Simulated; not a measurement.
The system is Ag2S.

```
Ag S
1.0
     0.00000    3.12399    3.12399
     3.12399    0.00000    3.12399
     3.12399    3.12399    0.00000
Ag S
2 1
Direct
  0.25000 0.25000 0.25000
  0.75000 0.75000 0.75000
  0.00000 0.00000 0.00000
```

The cell is a database's computed one.

Base run:

```yaml
Program: an electronic-structure code
Functional: RPBE
Potentials_or_basis: built-in PAW
Cutoff: "420 eV (not typed: the program's choice for these potentials)"
k_mesh: 7 × 7 × 7
Occupations: fermi-dirac, width 0.05 eV
Spin: no spin polarisation
```

Its results: band gap on the k mesh none (metal or under the smearing width); pressure 2.6 GPa.

**Question.** After a change of settings the same cell gave: band gap on the k mesh none (metal or under the smearing width); pressure -1.8 GPa. Which change was it?
A. functional from RPBE to revPBE
B. functional from RPBE to r2SCAN; cutoff from 420 eV (not typed: the program's choice for these potentials) to 500 eV (not typed: the program's choice for these potentials)
C. functional from RPBE to PBEsol
D. functional from RPBE to BLYP

**Answer.** B.

Caveats: the PAW data sets come from PBE, with cores solved anew for the run's functional, which leaves a small shift of forces and pressure.

Runs at the PBE level aren't shown here.

Wall-clock times with 3 atoms in the input: RPBE band structure, 2.5 s; PBEsol band structure, 2.7 s; revPBE band structure, 3.2 s; BLYP band structure, 3.9 s; r2SCAN band structure, 5.8 s. They ran on 2 threads of Intel Xeon 6975P-C (Granite Rapids). Each time covers all that its run computed. The hosts were shared, so the times are rough. The program was a development build.
